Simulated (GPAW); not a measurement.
InAs, 4 atoms in the cell. The structure is hexagonal, space group P6_3mc (No. 186). Conventional cell: a = 4.311 Å, b = 4.311 Å, c = 7.089 Å, α = 90.00°, β = 90.00°, γ = 120.00°. In (site symmetry 3m) is surrounded by 4 As at 2.64 to 2.65 Å. Around As (site symmetry 3m) lie 4 In at 2.64 to 2.65 Å. Measurements of this composition are mostly on another form, of space group No. 216.

```yaml
Program: GPAW 26.7.0
Task: single point
Functional: PBE
Potentials_or_basis: GPAW PAW data sets (gpaw-data 1.2.1)
Cutoff: 700 eV
Basis: pw
k_mesh: 5 × 5 × 3
Occupations: fermi-dirac, width 0.05 eV
Spin: no spin polarisation
Maxiter: 100
```

Potentials or basis: GPAW PAW data sets (gpaw-data 1.2.1), pw.

Launch:

```sh
$ OMP_NUM_THREADS=1 python run.py
```

Hardware: 1 thread of Arm Neoverse V1, with other jobs on the host.

**Question.** Estimate the wall time of this run.

**Answer.** It took 34 s on 1 thread of Arm Neoverse V1, with other jobs on the host, peak memory 0.22 GiB. Counts: scf iterations 10, plane waves 4824, bands 31, k points 12.
